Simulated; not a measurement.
**LuAl2Ge2**

**The experiment.** The Crystallography Open Database holds a cell as deposited of trigonal LuAl2Ge2 (space group P-3m1), temperature not stated (2002): a, c = 4.160, 6.615 Å, 19.83 Å³/atom.

Computed with an electronic-structure code (plane waves, PAW, 500 eV cutoff): r²SCAN, scalar-relativistic, no spin polarisation, Γ-centred 8×8×6 mesh, 0.05 eV Gaussian smearing; PAW files: the program's generated set soft_2.

```xyz
5
Lattice="4.2235 0.0000 0.0000 -2.1118 3.6577 0.0000 0.0000 0.0000 6.4652" Properties=species:S:1:pos:R:3 pbc="T T T"
Lu    0.0000    0.0000    0.0000
Al    0.0000    2.4384    4.1866
Al    2.1118    1.2192    2.2786
Ge    0.0000    2.4384    1.6352
Ge    2.1118    1.2192    4.8300
```

The chain of runs began from a cell as deposited in COD, expanded in volume.

The cell above was scaled in volume, and shape and atoms were relaxed at each volume within its symmetry. Energies are counted from the cell above.

```
V (Å³/atom)  ΔE (meV/atom)  P from the stress (GPa)
     19.176           8.74                     3.61
     19.576           2.13                     1.71
     19.975           0.00                     0.00
     20.375           1.94                    -1.54
     20.774           7.56                    -2.94
     21.373          22.12                    -4.77
```

Problem. Do the energies and the pressures agree? Compare −ΔE/ΔV between neighbouring points (1 meV/Å³ = 0.1602 GPa) with the mean of their pressures.

Solution. 
```json
{"interval (Å³/atom)": "19.18 to 19.58", "−ΔE/ΔV (GPa)": "2.7", "mean P (GPa)": "2.7"}
{"interval (Å³/atom)": "19.58 to 19.98", "−ΔE/ΔV (GPa)": "0.9", "mean P (GPa)": "0.9"}
{"interval (Å³/atom)": "19.98 to 20.37", "−ΔE/ΔV (GPa)": "-0.8", "mean P (GPa)": "-0.8"}
{"interval (Å³/atom)": "20.37 to 20.77", "−ΔE/ΔV (GPa)": "-2.3", "mean P (GPa)": "-2.2"}
{"interval (Å³/atom)": "20.77 to 21.37", "−ΔE/ΔV (GPa)": "-3.9", "mean P (GPa)": "-3.9"}
```
They differ by 0.03 GPa at most.

Problem. What do the two routes give for V0, B0 and B0′?

Solution. A third-order Birch–Murnaghan fit of the energies: V0 = 19.98 Å³/atom, B0 = 81 GPa, B0′ = 4.0. A polynomial of P in ln V, with B = −dP/d ln V at P = 0: V0 = 19.97 Å³/atom, B0 = 81 GPa, B0′ = 4.2.

B0·V0 = 81.3 GPa × 19.98 Å³ = 10.14 eV/atom sets the scale: near the minimum ΔE ≈ ½ B0 V0 x², with x = V/V0 − 1, and a pressure of 0.8 GPa squeezes the volume by about 1 %. At the ends of the curve: x = −4.0 % predicts 8.2 meV/atom and the run gives 8.7; x = +7.0 % predicts 24.8 meV/atom and the run gives 22.1. The lopsidedness is anharmonic: atoms resist being pushed together more than being pulled apart.

**Comparison.** The computed cell (4.224, 6.465 Å, 19.98 Å³/atom) differs from the database's by +0.7 % in volume, about +0.2 % in length. The axes miss by +1.5 %, −2.3 %, so errors cancel in the volume. The static lattice lacks zero-point motion and thermal expansion, roughly 0.8 to 1.9 % in volume at 300 K (room temperature assumed) by Grüneisen's rule, γ·3k_BT/(B0·V0) with γ of 1 to 2.5, so this level's own overestimate is larger than the figure, nearer 1.5 to 2.7 %.

Spin–orbit coupling, which matters for such heavy elements, is left out. The cell is a metal with an odd number of electrons, and spin polarisation wasn't tried.

The energy and pressure curves describe the same moderately stiff solid, with a bulk modulus of about 81 GPa. This fits polar covalent Al–Ge slabs held together by largely ionic Lu–Ge contacts. With trivalent Lu, the formula has one electron more than the closed-shell Zintl count for this structure type, which explains the metallic character. The extra electron probably occupies broad states of mixed Lu d and Al–Ge antibonding character. Since the Lu 4f shell is full, the odd electron count gives no reason to expect a local f moment.

The good volume hides a distorted shape: the computed cell is too wide in the plane and too short along the stacking axis. Missing thermal expansion cannot by itself produce errors of opposite sign; the functional's balance between slab bonding and interlayer attraction, or the Lu potential, may be responsible. The calculation therefore supports the average compressibility better than the structural anisotropy, and the agreement between energies and pressures does not validate the axial ratio.

Wall time of the runs with 5 atoms in the input, where recorded: r2SCAN fixed-volume relaxation (5 runs), 13 to 17 s each; r2SCAN single point, 31 s. They ran on 4 threads of Intel Xeon Platinum 8488C (Sapphire Rapids). Launch command: `dft run input.yaml --threads 4 --pin off --max-ram 8192MiB --backend cpu --events-out ev --progress --plain --runs-dir out`. Each time covers all that its run computed. The hosts were shared with other jobs. The program was a development build.
